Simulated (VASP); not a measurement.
VIr, 2 atoms in the cell. Symmetry: P4/mmm, No. 123, tetragonal system. The conventional cell has a = 2.770 Å, b = 2.770 Å, c = 3.651 Å, α = 90.00°, β = 90.00°, γ = 90.00°. Ir (site symmetry 4/mmm) has 8 V at 2.68 Å and 4 Ir at 2.77 Å as nearest neighbours. V (site symmetry 4/mmm) has 8 Ir at 2.68 Å and 4 V at 2.77 Å as nearest neighbours. 

| Quantity | Value |
| --- | --- |
| Program | VASP 6.6.1 |
| Task | single point |
| Functional | PBE |
| Potentials or basis | VASP PAW PBE potentials, release 64 (Ir, V_sv) |
| Cutoff | 520 eV |
| k mesh | 10 × 10 × 7 |
| Occupations | gaussian, width 0.1 eV |
| Spin | collinear spin, ferromagnetic start |
| Starting moments | [0.6, 2.0] μB |
| Further INCAR settings | ALGO = Normal; EDIFF = 1.00e-06; NBANDS = 22 |

Potentials or basis: VASP PAW PBE potentials, release 64 (Ir, V_sv).

Command:

```bash
$ python run.py
```

Hardware: 1 thread of AMD EPYC 7571, on a shared host.

Q: Estimate the wall time of this run.

A: Wall time 3.8 min on 1 thread of AMD EPYC 7571, on a shared host, peak memory 0.18 GiB. Counts: scf iterations 17, k points 84.
